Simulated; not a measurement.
# MgSe: frozen-core PAW against all-electron methods

```yaml
crystal:
  lattice:
    - [4.22147, 0.00000, 0.00000]
    - [-2.11073, 3.65590, 0.00000]
    - [0.00000, 0.00000, 6.81672]
  atoms:
    - { symbol: Mg, position: [0.66667, 0.33333, 0.49831] }
    - { symbol: Mg, position: [0.33333, 0.66667, 0.99831] }
    - { symbol: Se, position: [0.66667, 0.33333, 0.87669] }
    - { symbol: Se, position: [0.33333, 0.66667, 0.37669] }
```

Atom numbers follow the list: Mg1, Mg2, Se3, Se4.

Structure from Materials Project entry mp-1018040 (possibly hypothetical), not relaxed further.

All numbers are computed: DFT, PBE, PAW with the program's default frozen-core files, scalar-relativistic; DFT, PBE, all-electron PAW with datasets made for the crystal, scalar-relativistic; DFT, PBE, all-electron LAPW, scalar-relativistic.

For PAW: a Γ-centred 7×7×4 k mesh, Fermi–Dirac smearing of 0.01 eV, cutoff 420 eV, no spin polarisation. The crystal-made all-electron datasets (AE datasets) take a cutoff of 160 eV at this cell. LAPW targets a basis error of 0.5 meV/atom. The runs share mesh, smearing and spin set-up. Plane-wave (PAW) pressures include the program's estimate of the Pulay term.

Stress and pressure are positive in compression.

Levels count from the top of the valence band.

```json
{"quantity": "pressure (GPa)", "PAW": "1.12", "AE datasets": "1.13", "LAPW": "1.13"}
{"quantity": "force on Mg1, z (eV/Å)", "PAW": "-0.011", "AE datasets": "-0.011", "LAPW": "-0.011"}
{"quantity": "force on Se3, z (eV/Å)", "PAW": "0.011", "AE datasets": "0.011", "LAPW": "0.011"}
{"quantity": "band gap (eV)", "PAW": "2.666", "AE datasets": "2.661", "LAPW": "2.661"}
{"quantity": "highest filled level at M (eV)", "PAW": "-0.429", "AE datasets": "-0.430", "LAPW": "-0.430"}
{"quantity": "lowest empty level at M (eV)", "PAW": "4.189", "AE datasets": "4.187", "LAPW": "4.187"}
{"quantity": "highest filled level at Γ (eV)", "PAW": "0.000", "AE datasets": "0.000", "LAPW": "0.000"}
{"quantity": "lowest empty level at Γ (eV)", "PAW": "2.666", "AE datasets": "2.661", "LAPW": "2.661"}
{"quantity": "field gradient Vzz at Mg1 (10²¹ V/m²)", "PAW": "0.08", "AE datasets": "0.09", "LAPW": "–"}
{"quantity": "field gradient Vzz at Se3 (10²¹ V/m²)", "PAW": "-0.10", "AE datasets": "-0.10", "LAPW": "–"}
```

Cost: 3 timed runs behind this (inputs of 4 atoms) needed 24 to 73 s of wall time each, on one thread of Arm Neoverse V1. Launch command: `dft run input.yaml --threads 1 --pin off --max-ram 4096MiB --backend cpu --events-out ev --progress --plain --runs-dir out`. The hosts were shared, so the times are rough. The program was a development build.
